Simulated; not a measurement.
Crystal: SrC2.

```
CELL_PARAMETERS angstrom
-2.05715 2.05715 3.38300
2.05715 -2.05715 3.38300
2.05715 2.05715 -3.38300
ATOMIC_POSITIONS crystal
Sr 0.00000 0.00000 0.00000
C 0.58800 0.58800 0.00000
C 0.41200 0.41200 0.00000
```

| Item | Value |
| --- | --- |
| Program | unnamed code |
| Task | relaxation of cell and atoms |
| Functional | r2SCAN |
| Dispersion | rVV10 |
| Potentials or basis | built-in PAW |
| Cutoff | 500 eV (not typed: the program's choice for these potentials) |
| k mesh | 9 × 9 × 9 |
| Occupations | fermi-dirac, width 0.05 eV |
| Spin | no spin polarisation |

At the start: volume 19.09 Å³/atom.

Task: Where does the relaxation end?

Result: It ends after 5 steps and the volume is 18.81 Å³/atom (-1.5 %); space group I4/mmm (No. 139, to 0.05 Å).

The path:
| step | energy change (eV) | largest force (eV/Å) | volume (Å³) |
| --- | --- | --- | --- |
| 1 | 0.0000 | 6.0333 | 57.27 |
| 2 | -0.1564 | 0.3338 | 53.72 |
| 3 | -0.1810 | 0.0373 | 56.63 |
| 4 | -0.1811 | 0.0037 | 56.43 |
| 5 | -0.1810 | 0.0031 | 56.43 |

Final structure:
```
Sr C
1.0
    -2.03864    2.03864    3.39447
     2.03864   -2.03864    3.39447
     2.03864    2.03864   -3.39447
Sr C
1 2
Direct
  0.00000 0.00000 0.00000
  0.59230 0.59230 0.00000
  0.40770 0.40770 0.00000
```

Caveat: the plane-wave basis is chosen anew once the cell has moved, so the energies of steps on either side of that aren't comparable; the PAW data sets come from PBE, with cores solved anew for the run's functional, which leaves a small shift of forces and pressure.

Run time: the run behind this (3 atoms in its input) took 47 s on 2 threads of Arm Neoverse V1, with a peak memory of 0.69 GiB. Command: `dft run input.yaml --threads 2 --pin off --max-ram 5632MiB --backend cpu --events-out ev --progress --plain --runs-dir out`. The host was shared, and the program was a development build.
